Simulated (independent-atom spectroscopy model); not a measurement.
## Electron backscattering and penetration of YCI

Material: YCI, density 5.247 g/cm³ (from a cell in the Crystallography Open Database). Simulated by single-scattering Monte Carlo in a thick homogeneous target (6000 tracks per energy, so values carry statistical noise): Dirac partial-wave elastic cross sections of free atoms and continuous slowing down by the Joy-Luo formula, without straggling or secondary electrons. Tracks are followed down to 3 % of the beam energy or 100 eV, whichever is larger.

Input settings:

```yaml
task: "sem"
elements: ["Y", "C", "I"]
counts: [1, 1, 1]
density: 5.247   # g/cm^3
beam_energy: [2, 7, 20]   # keV
tilt: 60   # deg
```

Beam tilt 60° from the normal.

```tsv
beam (keV)	backscatter coefficient	mean exit energy / beam energy	depth holding 99 % of tracks (nm)	median deposition depth (nm)	radius holding 90 % of exits (nm)
2	0.52	0.73	50	11	30
7	0.54	0.79	300	78	180
20	0.56	0.80	1600	430	940
```

Run: 0.88 s of CPU time on 1 thread of Intel(R) Xeon(R) Processor @ 2.60GHz (shared host), peak memory 0.87 GiB.
